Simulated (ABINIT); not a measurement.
CuPt:

```
Pt Cu
1.0
     1.36230    0.78652    4.24445
    -1.36230    0.78652    4.24445
     0.00000   -1.57305    4.24445
Pt Cu
1 1
Direct
  0.50000 0.50000 0.50000
  0.00000 0.00000 0.00000
```

The cell comes from a database or a generator and needn't be the stable form of this composition.

- Program: ABINIT 10.8.3 (patched build)
- Task: relaxation of cell and atoms
- Functional: PBEsol
- Potentials or basis: JTH PAW PBE v2.0
- Cutoff: 707 eV
- k mesh: 9 × 9 × 9
- Occupations: fermi-dirac, width 0.05 eV
- Spin: no spin polarisation

At the start: pressure -3.4 GPa; volume 13.64 Å³/atom.

Question: How do energy, volume and symmetry change on relaxing?

Answer: Over 6 steps the energy falls by 3.7 meV/atom and the volume is 13.44 Å³/atom (-1.5 %); space group R-3m (No. 166, to 0.05 Å).

The path:
| step | energy change (eV) | largest force (eV/Å) | pressure (GPa) | volume (Å³) |
| --- | --- | --- | --- | --- |
| 1 | 0.0000 | 0.0000 | -3.40 | 27.29 |
| 2 | -0.0053 | 0.0000 | -1.10 | 27.00 |
| 3 | -0.0069 | 0.0000 | 0.44 | 26.83 |
| 4 | -0.0072 | 0.0000 | 0.46 | 26.83 |
| 5 | -0.0074 | 0.0000 | 0.10 | 26.88 |
| 6 | -0.0074 | 0.0000 | 0.01 | 26.89 |

Final structure:
```yaml
crystal:
  lattice:
    - [1.34899, 0.77884, 4.26504]
    - [-1.34899, 0.77884, 4.26504]
    - [0.00000, -1.55768, 4.26504]
  atoms:
    - { symbol: Pt, position: [0.50000, 0.50000, 0.50000] }
    - { symbol: Cu, position: [0.00000, 0.00000, 0.00000] }
```

Caveat: the PAW data sets were made with another functional, which shifts forces and pressure a little.

The PBEsol cell relaxation behind this (2 atoms in its input) took 25 min on one thread of Arm Neoverse V2. Command: `abinit run.abi > log 2>&1`. The host was shared, so the time is rough.
